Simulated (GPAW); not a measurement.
Set up this calculation in GPAW 26.7.0, as an ASE script.

```
Task                      : band structure
Functional                : LDA
Potentials or basis       : the program's PAW data sets (release 1.2.1) made for this functional
Cutoff                    : 600 eV
Basis                     : pw
k mesh                    : 6 × 6 × 3
Occupations               : fermi-dirac, width 0.05 eV
Spin                      : spin-orbit coupling, no magnetisation
Maxiter                   : 150
Band path                 : GMKGALHA,LM,KH
Band points               : 60
spin axis theta (degrees) : 54.7
spin axis phi (degrees)   : 45
Soc after scf             : second variation
```

The structure of GaP lies in GaP.cif:

```cif
data_GaP
_cell_length_a 3.84171888
_cell_length_b 3.84171888
_cell_length_c 6.33293273
_cell_angle_alpha 90.00000000
_cell_angle_beta 90.00000000
_cell_angle_gamma 120.00000000
_space_group_name_H-M_alt 'P1'
_space_group_name_Hall 'P 1'
_space_group_IT_number 1
loop_
_space_group_symop_operation_xyz
'x,y,z'
loop_
_atom_site_label
_atom_site_type_symbol
_atom_site_symmetry_multiplicity
_atom_site_Wyckoff_symbol
_atom_site_fract_x
_atom_site_fract_y
_atom_site_fract_z
_atom_site_occupancy
Ga1 Ga 1 a 0.3333333333 0.6666666667 0.0000544900 1
Ga2 Ga 1 a 0.6666666667 0.3333333333 0.5000544900 1
P1 P 1 a 0.3333333333 0.6666666667 0.3739455100 1
P2 P 1 a 0.6666666667 0.3333333333 0.8739455100 1
```

Measurements of this composition are mostly on another form, of space group No. 216.

One way to write it, as run:

run.py

```python
import numpy as np
from ase.dft.bandgap import bandgap
from ase.io import read, write
from ase.units import GPa
from gpaw import GPAW, PW
from gpaw.spinorbit import soc_eigenstates

atoms = read('GaP.cif')

calc = GPAW(mode=PW(600),
            xc='LDA',
            kpts={'size': (6, 6, 3), 'gamma': True},
            occupations={'name': 'fermi-dirac', 'width': 0.05},
            nbands=18,
            convergence={'density': 1e-05, 'energy': 1e-05},
            maxiter=150,
            txt='gpaw.txt')
atoms.calc = calc
energy = atoms.get_potential_energy()
forces = atoms.get_forces()
stress = atoms.get_stress()
calc.write('gs.gpw')
write('result.traj', atoms)
print(f'Energy: {energy:.6f} eV')
print('Forces (eV/A):')
print(forces.round(4))
print('Stress (GPa):', (stress / GPa).round(3))
print('Fermi level:', round(calc.get_fermi_level(), 4), 'eV')
print(f'Gap: {bandgap(calc)[0]:.4f} eV, direct: {bandgap(calc, direct=True)[0]:.4f} eV')

path = atoms.cell.bandpath('GMKGALHA,LM,KH', npoints=60, eps=1e-4)
bs_calc = calc.fixed_density(kpts=path, symmetry='off', nbands=33,
                             convergence={'bands': 'CBM+6.0', 'eigenstates': 1e-6}, txt='bands.txt')
bs = bs_calc.band_structure()
bs.write('bs.json')
print(f'Gap on the path: {bandgap(bs_calc)[0]:.4f} eV')

soc = soc_eigenstates(bs_calc, theta=54.7, phi=45)
np.savetxt('soc_bands.dat', soc.eigenvalues(), fmt='%.4f')
mesh = soc_eigenstates('gs.gpw', theta=54.7, phi=45)
np.savetxt('soc_mesh.dat', mesh.eigenvalues(), fmt='%.4f')
print('Fermi level with spin-orbit coupling:', round(mesh.fermi_level, 4), 'eV')
```

Potentials or basis: the program's PAW data sets (release 1.2.1) made for this functional, pw.

Launch:

```console
$ OMP_NUM_THREADS=1 python run.py
```

Results of the run:

| Property | Result |
| --- | --- |
| Pressure | -0.8 GPa |
| Largest force | 0.003 eV/Å |
| Band gap on the k mesh | 1.21 eV, direct |
| Band gap along the path | 1.21 eV, direct |

Caveat: spin-orbit coupling was added after a scalar SCF, so levels and gaps hold it while energy, forces, pressure and moments don't; this program's spin-orbit splittings come out too wide for heavy elements.

It took 62 s on 1 thread of Arm Neoverse V1, on a shared host, peak memory 0.34 GiB.
